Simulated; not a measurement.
How far is PAW off for LaSb?

```
CELL_PARAMETERS angstrom
0.00000 3.28119 3.28119
3.28119 0.00000 3.28119
3.28119 3.28119 0.00000
ATOMIC_POSITIONS crystal
La 0.00000 0.00000 0.00000
Sb 0.50000 0.50000 0.50000
```

Atoms are numbered in the order listed.

The cell is the one relaxed in the Materials Project (mp-1065), not relaxed further here; entries there can be hypothetical.

Spin–orbit coupling is left out, though it moves levels of the heavy atoms by tenths of an eV or more.

Methods: DFT, r2SCAN, PAW with the program's default frozen-core files, scalar-relativistic; DFT, r2SCAN, all-electron LAPW, scalar-relativistic.

For PAW: a Γ-centred 9×9×9 k mesh, Fermi–Dirac smearing of 0.05 eV, cutoff 500 eV, no spin polarisation; the PAW files were made with PBE, and the program remakes their frozen cores for this functional. LAPW targets a basis error of 0.25 meV/atom. The runs share mesh, smearing and spin set-up. Plane-wave (PAW) pressures include the program's estimate of the Pulay term.

Stress and pressure are positive in compression.

Levels count from the Fermi level.

PAW results:

| quantity | PAW |
| --- | --- |
| pressure (GPa) | 0.02 |
| highest filled level at L (eV) | -1.767 |
| lowest empty level at L (eV) | 2.058 |
| highest filled level at Γ (eV) | -9.268 |
| lowest empty level at Γ (eV) | 0.104 |
| highest filled level at K (eV) | -1.155 |
| lowest empty level at K (eV) | 1.215 |

Task: What does LAPW (all electrons) give for the same quantities?

Result: 
```tsv
quantity	LAPW
pressure (GPa)	0.04
highest filled level at L (eV)	-1.768
lowest empty level at L (eV)	2.086
highest filled level at Γ (eV)	-9.268
lowest empty level at Γ (eV)	0.108
highest filled level at K (eV)	-1.156
lowest empty level at K (eV)	1.219
```

Of two timed runs behind this (inputs of 2 atoms), the shorter needed 24 s of wall time and the longer 63 s, on one thread of Arm Neoverse V1. Launch command: `dft run input.yaml --threads 1 --pin off --max-ram 2048MiB --backend cpu --events-out ev --progress --plain --runs-dir out`. The hosts were shared, so the times are rough. The program was a development build.
